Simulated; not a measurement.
## Stationary points along a deformation path in BiTe₃

These are results of DFT PBE, scalar-relativistic, plane waves, PAW, not measurements. Settings: plane waves to 420 eV, k-mesh 12×12×12 (Γ-centred), Gaussian smearing 0.15 eV. Spin–orbit coupling is left out, which can shift energies with elements as heavy as these. No spin polarisation. Energies are free energies at this smearing, counted from the undisturbed cell; pressure is positive in compression.

Reference structure (relaxed at this level; it needn't be the usual structure):

```
Bi Te
1.0
     2.15703    1.24536    8.29677
    -2.15703    1.24536    8.29677
     0.00000   -2.49073    8.29677
Bi Te
1 3
Direct
  0.39276 0.39276 0.39276
  0.22338 0.22338 0.22338
  0.97757 0.97757 0.97757
  0.80478 0.80478 0.80478
```

At fixed volume and fractional coordinates, lengths along (0.000, 0.000, 1.000) are scaled against those across it; ρ is that ratio over its starting value. V = 33.431 Å³/atom. Δσ is the stress along the axis less the mean stress across it (compression positive).

| ρ | ΔE (meV/atom) | Δσ (GPa) | space group |
| --- | --- | --- | --- |
| 0.850 | 41.7 | 3.43 | R3m |
| 0.920 | 11.8 | 1.95 | R3m |
| 1.000 | 0.0 | 0.02 | R3m |
| 1.100 | 16.7 | -2.51 | R3m |
| 1.200 | 62.8 | -5.29 | R3m |

Question: How does the stress give the slope of the energy, and where is the energy stationary?

Answer: Along the path d ln(length) is 2/3 d ln ρ on the axis and −1/3 d ln ρ across it, so dE/d ln ρ = −(2/3) V Δσ: the energy falls with ρ where Δσ is positive. Δσ vanishes or changes sign at ρ = 1.000 (R3m), a minimum at 0.0 meV/atom. Pairs of stationary points between two samples would go unseen, and could change a minimum read from distant neighbours into a maximum.

Question: Integrate that slope from ρ = 1 to 0.850 by the trapezoid rule.

Answer: With V/N in Å³ and 1 eV/Å³ = 160.2 GPa the slopes at ρ = 1.000, 0.920, 0.850 are -2, -271, -477 meV/atom per unit of ln ρ. The steps add 11.4 + 29.6 = 40.9 meV/atom, against 41.7 from the energies; the trapezoid rule misses the curvature of the slope within each step.

Forces appear on the atoms along this scan, and letting them relax would lower the energy and soften the response. In a metal these slopes depend on the k mesh and the smearing.

Cost: 5 runs of about 4.4 core-minutes in all, on Intel Xeon Platinum 8488C (Sapphire Rapids) (shared hosts).